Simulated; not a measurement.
Crystal: BeNi.

```
Ni Be
1.0
     2.58700    0.00000    0.00000
     0.00000    2.58700    0.00000
     0.00000    0.00000    2.58700
Ni Be
1 1
Direct
  0.50000 0.50000 0.50000
  0.00000 0.00000 0.00000
```

The cell comes from a database or a generator and needn't be the stable form of this composition.

Alike in all runs: program unnamed; functional PBE; potentials or basis built-in PAW; cutoff 420 eV (not typed: the program's choice for these potentials); k mesh 9 × 9 × 9; occupations fermi-dirac, width 0.05 eV.

Starts and where they ended:

```tsv
start	free energy over the lowest (meV/atom)	net moment (μB)	site or absolute moments (μB)	gap
collinear spin, program default start; fixed moment 0	0.0	0.00	-	-
collinear spin, ferromagnetic start of up to 1.2 μB; fixed moment 1.2	375.0	1.20	Ni +0.91; Be +0.11	-
collinear spin, ferromagnetic start of up to 0.8 μB; fixed moment 0.8	162.5	0.80	Ni +0.64; Be +0.06	-
collinear spin, ferromagnetic start of up to 0.5 μB; fixed moment 0.5	51.0	0.50	Ni +0.44; Be +0.02	-
collinear spin, ferromagnetic start of up to 1.5 μB; fixed moment 1.5	593.2	1.50	Ni +1.11; Be +0.15	-
collinear spin, ferromagnetic start of up to 1 μB; fixed moment 1	261.8	1.00	Ni +0.78; Be +0.08	-
collinear spin, ferromagnetic start of up to 2 μB; fixed moment 2	1157.8	2.00	Ni +1.37; Be +0.25	-
collinear spin, ferromagnetic start of up to 0.2 μB; fixed moment 0.2	6.1	0.20	Ni +0.18; Be +0.01	-
```

All polarised runs hold their moment fixed, so the table maps the energy against it. A still lower state may exist.

Caveats: the total moment is fixed, so each spin has its own Fermi level.

Cost: 8 timed runs behind this (PBE single point; inputs of 2 atoms) took 0.39 to 0.79 s of wall time each (median 0.68 s), on 2 threads of Intel Xeon 6975P-C (Granite Rapids). Launch command: `dft run input.yaml --threads 2 --pin off --max-ram 5632MiB --backend cpu --events-out ev --progress --plain --runs-dir out`. The hosts were shared, and the program was a development build.
